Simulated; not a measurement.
# YHg: course of a relaxation

Level of theory: DFT PBE, scalar-relativistic, plane waves, PAW. Run with 420 eV cutoff, 15×15×15 k-mesh, Gaussian smearing of 0.10 eV, no spin polarisation.

What was changed in InHg: In → Y on all its sites, cell and atoms relaxed.

Spin–orbit coupling is left out, which can shift energies with elements as heavy as these.

Input:

```yaml
crystal:
  lattice:
    - [1.9087702151, 1.1020289975, 4.4618009774]
    - [-1.9087702151, 1.1020289975, 4.4618009774]
    - [0.0, -2.2040579951, 4.4618009774]
  atoms:
    - { symbol: "Y", position: [0.5, 0.5, 0.5] }
    - { symbol: Hg, position: [0.0, 0.0, 0.0] }
basis:
  ecutwfc: 420
kpoints:
  mp_grid: { grid: [15, 15, 15] }
hamiltonian:
  xc: pbe
scf:
  occupations: { method: gaussian, width: 0.1 }
output:
  forces: true
  stress: true
  eigenvalues: true
relax:
  adjacent_minimum: "off"
  f_tol: 0.01
  max_steps: 60
  cell: { stress_tol: 0.1 }
```

F is the free energy. Steps run on the plane waves of an earlier cell, but the last one, and at times one on the way, on a freshly chosen basis, so a repeated geometry can differ a little in energy.

Steps:

| step | F − F(1) (eV) | largest force component (eV/Å) | V (Å³/atom) | P (GPa) |
| --- | --- | --- | --- | --- |
| 1 | 0.0000 | 0.000 | 28.156 | 0.25 |
| 2 | -0.0012 | 0.000 | 28.312 | -0.12 |
| 3 | -0.0021 | 0.000 | 28.225 | -0.05 |
| 4 | -0.0021 | 0.000 | 28.225 | -0.05 |

Relaxed structure:

```cif
data_structure
_symmetry_space_group_name_H-M 'P 1'
_symmetry_Int_Tables_number 1
_cell_length_a 5.0402
_cell_length_b 5.0402
_cell_length_c 5.0402
_cell_angle_alpha 44.156
_cell_angle_beta 44.156
_cell_angle_gamma 44.156
_cell_volume 56.45
loop_
_atom_site_label
_atom_site_type_symbol
_atom_site_fract_x
_atom_site_fract_y
_atom_site_fract_z
_atom_site_occupancy
Y1 Y 0.50000 0.50000 0.50000 1
Hg1 Hg 0.00000 0.00000 0.00000 1
```

Symmetry: R-3m, No. 166, trigonal system. Conventional cell: a = 3.789 Å, b = 3.789 Å, c = 13.622 Å, α = 90.00°, β = 90.00°, γ = 120.00°. Y (site symmetry -3m) is surrounded by 6 Hg at 3.15 Å. Hg (site symmetry -3m) is surrounded by 6 Y at 3.15 Å.

The run converged. The run took of the order of 60 core-seconds.